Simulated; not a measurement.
A first try at a relaxation followed by a look at the electronic structure of AlPt, space group Pm-3m, using the program, Python API.

The script, `pipeline_alpt.py`:
```python
"""Relax AlPt, then bands and states at the relaxed cell."""

from dataclasses import dataclass

import dft
import numpy as np


@dataclass(frozen=True)
class Options:
    xc: str = "LDA"
    scf_tol: float = 1e-08


settings = Options()


def count_gap(report):
    # lowest empty less highest filled band, counting bands; zero where they overlap
    return max(report.get("gap_by_band_count_ev") or 0.0, 0.0)


def with_settings(crystal, spacing):
    return (
        crystal.calculation()
        .functional(settings.xc)
        .basis(21 * dft.Ha)
        .occupations(dft.OccupationsMethod.FERMI_DIRAC)
        .scf(tolerance=settings.scf_tol)
        .kpoints(spacing=spacing)
    )

lattice = dft.Lattice.of(
    (3.09155, 0.0, 0.0),
    (0.0, 3.09155, 0.0),
    (0.0, 0.0, 3.09155),
)
sites = [
    ("Al", (0.0, 0.0, 0.0)),
    ("Pt", (0.5, 0.5, 0.5)),
]
system = dft.Crystal(lattice=lattice)
for symbol, position in sites:
    system = system.atom(symbol, position)

relaxed = with_settings(system, 0.34).relax(cell=True, force_tolerance=0.02, max_steps=40).checkpoint(write="relax.run", compress=False).run(threads=1, backend="cpu")
cell = np.asarray(relaxed.lattice.cell_ang)
print("relaxed edges (A):", np.linalg.norm(cell, axis=1).round(4), " volume:", round(abs(np.linalg.det(cell)), 3), "A^3")
for site in relaxed.lattice.sites:
    print(" ", site.symbol, np.round(site.position_frac, 4) + 0.0)

final = dft.Crystal.from_checkpoint("relax.run")
res = with_settings(final, 0.26).stress().band_table().run(threads=1, backend="cpu")
report = res.report
dos = res.density_of_states()
print(f"pressure at the relaxed cell {np.trace(report['stress_gpa']) / 3:.3f} GPa, gap by band count {count_gap(report):.3f} eV")
if count_gap(report) == 0:
    print("states/eV at the Fermi level:", round(float(np.interp(dos.fermi_ev, dos.energies_ev, dos.spin_summed_g_bin_mean_per_ev)), 3))
```

```console
$ python pipeline_alpt.py
DeckWarning: relax.cell: scf.convergence.dr2_threshold = 1e-8 eV is looser than the 2e-10 eV advised for a relaxation that steers and ends on the stress (1e-10 eV for each atom of the cell: 2). What an SCF threshold leaves in a stress goes as its square root, and in the free energy as the threshold itself, and one threshold admits the most on a small cell: of the crystals measured, under no hybrid functional and no lock of the moments, on runs that ended without the residual-converged pass, on stresses that held no estimate of that error, the worst erred by over 100 MPa in a component at 1e-7 eV an atom and by under 5 at 1e-10. Set scf.convergence.dr2_threshold to 2e-10 eV or tighter. The threshold is an SCF's pass mark: one that does not reach it within its budget of iterations ends unconverged, or closes short of it on a stop that the run arms, and scf.convergence.dr2_threshold's page says what that costs each kind of run
relaxed edges (A): [3.0398 3.0398 3.0398]  volume: 28.09 A^3
  Al [0. 0. 0.]
  Pt [0.5 0.5 0.5]
DeckWarning: crystal.checkpoint: the structure is that of relax.run, a `relax` run, at its step 4: its result, under lda at a charge of 0 e; 2 atoms read, 0 with a starting moment [...]
DeckWarning: output.stress: scf.convergence.dr2_threshold = 1e-8 eV is looser than the 2e-10 eV advised for a printed stress (1e-10 eV for each atom of the cell: 2). What an SCF threshold leaves in a stress goes as its square root, and in the free energy as the threshold itself, and one threshold admits the most on a small cell: of the crystals measured, under no hybrid functional and no lock of the moments, on runs that ended without the residual-converged pass, on stresses that held no estimate of that error, the worst erred by over 100 MPa in a component at 1e-7 eV an atom and by under 5 at 1e-10. Set scf.convergence.dr2_threshold to 2e-10 eV or tighter. The threshold is an SCF's pass mark: one that does not reach it within its budget of iterations ends unconverged, or closes short of it on a stop that the run arms, and scf.convergence.dr2_threshold's page says what that costs each kind of run
pressure at the relaxed cell -0.253 GPa, gap by band count 0.000 eV
Traceback (most recent call last):
  File "pipeline_alpt.py", line 58, in <module>
    print("states/eV at the Fermi level:", round(float(np.interp(dos.fermi_ev, dos.energies_ev, dos.spin_summed_g_bin_mean_per_ev)), 3))
                                                                 ^^^^^^^^^^^^
AttributeError: 'NoneType' object has no attribute 'fermi_ev'
$ echo $?
1
```
(Warnings from the package without file and line, shortened.)

What is wrong, and how is it mended?

The fault: the script reads a product that it never asked for. The change:

```diff
--- before
+++ after
@@ -52,3 +52,3 @@
 final = dft.Crystal.from_checkpoint("relax.run")
-res = with_settings(final, 0.26).stress().band_table().run(threads=1, backend="cpu")
+res = with_settings(final, 0.26).stress().band_table().density_of_states(energy_step=0.05).run(threads=1, backend="cpu")
 report = res.report
```

After the fix:

```console
$ python pipeline_alpt.py
DeckWarning: relax.cell: scf.convergence.dr2_threshold = 1e-8 eV is looser than the 2e-10 eV advised for a relaxation that steers and ends on the stress (1e-10 eV for each atom of the cell: 2). What [...]
relaxed edges (A): [3.0398 3.0398 3.0398]  volume: 28.09 A^3
  Al [0. 0. 0.]
  Pt [0.5 0.5 0.5]
DeckWarning: crystal.checkpoint: the structure is that of relax.run, a `relax` run, at its step 4: its result, under lda at a charge of 0 e; 2 atoms read, 0 with a starting moment [...]
DeckWarning: output.stress: scf.convergence.dr2_threshold = 1e-8 eV is looser than the 2e-10 eV advised for a printed stress (1e-10 eV for each atom of the cell: 2). What an SCF threshold leaves in a [...]
pressure at the relaxed cell -0.253 GPa, gap by band count 0.000 eV
states/eV at the Fermi level: 0.757
```
(Warnings from the package without file and line, shortened.)

Reading the output:
- For a metal this k-point mesh is coarse: on a finer one energies can move by several to tens of meV an atom and pressures by half a GPa or more, differences at one mesh by less.
- The zero of the levels is a convention of the potentials, so an absolute Fermi energy is no work function.
- A gap by band count of zero or less means overlapping bands, a metal, and at an odd count of electrons it is no gap at all.
- This cell is a computed structure, which may not be the phase found in nature.
- Levels are Kohn-Sham eigenvalues on this mesh, without spin-orbit coupling.
- Where the second run takes another functional or mesh than the relaxation, its pressure isn't zero; pressure is positive in compression.
- The computed bands are complete only to about 6.2 eV above the Fermi level; beyond that the density of states is undercounted.
- The whole script took 6.3 s on 1 thread of Arm Neoverse V1 (shared host), peak memory 0.38 GiB.

(Lines on the test bed's own set-up are left out of the output.)
